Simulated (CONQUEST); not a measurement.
Runs of CONQUEST 1.3 on InP. Symmetry: F-43m, No. 216, cubic system. The conventional cell has a = 5.861 Å, b = 5.861 Å, c = 5.861 Å, α = 90.00°, β = 90.00°, γ = 90.00°. In (site symmetry -43m) is surrounded by 4 P at 2.54 Å. P (site symmetry -43m) has 4 In at 2.54 Å as nearest neighbours. 

```csv
task,level,potentials or basis,spin,cell,k mesh,smearing,other keys,gap on the mesh (eV),pressure (GPa),moment (μB),V0 of scaled cells (Å³/atom),B0 (GPa)
equation of state,LDA,"PseudoDojo NC LDA, DZP, grid of 40 × 40 × 60 points",off,as given,7 × 7 × 5,fermi-dirac 0.05 eV,-,-,-,-,24.89,72
single point,OLYP,"PseudoDojo NC PBE, DZP, grid cutoff 100 Ha","collinear, antiferromagnetic start",volume scaled by 0.96,5 × 5 × 4,methfessel-paxton of order 1 0.1 eV,-,(b),(a),0.00,-,-
equation of state,PBEsol,"PseudoDojo NC PBEsol, DZP, grid of 40 × 40 × 60 points",off,as given,7 × 7 × 5,fermi-dirac 0.05 eV,-,-,-,-,25.61,68
single point,PBEsol,"PseudoDojo NC PBEsol, DZP, grid cutoff 120 Ha",off,"atoms moved at random, drawn with an rms of 0.05 Å",5 × 5 × 4,methfessel-paxton of order 1 0.2 eV,-,0.46,1.6,-,-,-
single point,PBEsol,"PseudoDojo NC PBEsol, DZP, grid cutoff 200 Ha","collinear, antiferromagnetic start",as given,6 × 6 × 4,methfessel-paxton of order 1 0.05 eV,AtomMove.CalcStress = F; General.NeutralAtomProjector = T,0.59,-,0.00,-,-
```

Estimate the missing entries.

(a) 8.0; (b) 1.29.

Caveats: the basis of atomic orbitals isn't converged, which shifts pressures, moduli and gaps; spin-orbit coupling is left out, which moves the levels of the heavy elements (some runs); the DZP basis gives volumes some 2 % larger than converged bases do, and moduli off by several per cent (some runs); an odd mesh through Γ misses points on the zone boundary, where band edges often lie (some runs); the potentials were made for another functional, which shifts forces and pressure (some runs).

A k mesh can miss the band edges, and the runs leave out spin-orbit coupling on In.

Runs at the PBE level aren't shown here.

Wall times: OLYP single point, 49 s; PBEsol single point (2 runs), 31 s to 2 min each; LDA equation of state, 4.3 min; PBEsol equation of state, 5.7 min. They ran on one thread of various AMD EPYC and Intel Xeon processors. The times give a sense of scale, and aren't a controlled comparison. The hosts were shared, so the times are rough.
